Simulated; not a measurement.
Runs of the program on Mg. The structure is cubic, space group Fm-3m (No. 225). Conventional cell: a = 4.489 Å, b = 4.489 Å, c = 4.489 Å, α = 90.00°, β = 90.00°, γ = 90.00°. Around Mg (site symmetry m-3m) lie 12 Mg at 3.17 Å. This isn't the form of Mg at room conditions, which is hcp.

```csv
task,level,potentials or basis,spin,cell,cutoff (eV),smearing,magnetic field,scf mixing algorithm,scf mixing beta,moments locked,basis error allowed,other keys,gap on the mesh (eV),pressure (GPa),moment (μB)
magnetic field,PBE-LYP,"all-electron LAPW, non-relativistic","collinear, ferromagnetic start",cell strained at random at fixed volume,126,gaussian 0.15 eV,100 T,-,-,-,0.0005 eV/atom,-,none,1.3,0.00
single point,r2SCAN,all-electron PAW datasets made for the crystal,"collinear, ferromagnetic start",as given,180,cold 0.1 eV,-,anderson,0.2,-,-,scf.mixing.algorithm = anderson; scf.mixing.beta = 0.2,none,(a),0.00
band structure,rPW86-PBE+D4,all-electron PAW datasets made for the crystal,"collinear, ferromagnetic start",as given,180,fermi-dirac 0.15 eV,-,-,-,-,-,-,-,0.0,0.00
band structure,r2SCAN+D4,"all-electron LAPW, scalar-relativistic",off,cell stretched,260,tetrahedron,-,-,-,-,0.0005 eV/atom,basis.ecutwfc = 260,-,-3.0,-
single point,revPBE,"all-electron LAPW, non-relativistic","collinear, random start, moments held on the sites",as given,118,methfessel-paxton 0.1 eV,-,-,-,"each atom's moment, at its start value",0.0005 eV/atom,-,none,-,0.32
```

Alike in all rows: k mesh 10 × 10 × 10.

Task: Estimate the missing entries.

Result: (a) 0.2.

Caveats: the starting moments weren't kept (some runs); pairwise dispersion overbinds metals, which lowers pressure and volume (some runs); with tetrahedron occupations forces and stress needn't match the slope of the energy (some runs); the SCF stop doesn't bound the stress (some runs); each atom's moment is held at its typed value, so this isn't a free magnetic state (some runs).

A gap of «none» marks a metal or a gap under the smearing width.

Runs at the PBE level aren't shown here.

Time and hardware: 5 timed runs behind this needed 8.2 to 54 s of wall time each (median 10 s), on one thread of AMD EPYC 7R43 (Zen 3). Among them: r2SCAN+D4 band structure, 8.2 s; revPBE single point, 8.5 s; r2SCAN single point, 10 s; rPW86-PBE+D4 band structure, 15 s. Launch command: `dft run input.yaml --threads 1 --pin off --max-ram 2560MiB --backend cpu --events-out ev --progress --plain --runs-dir out`. Each time covers all that its run computed. The hosts were shared with other jobs. The program was a development build.
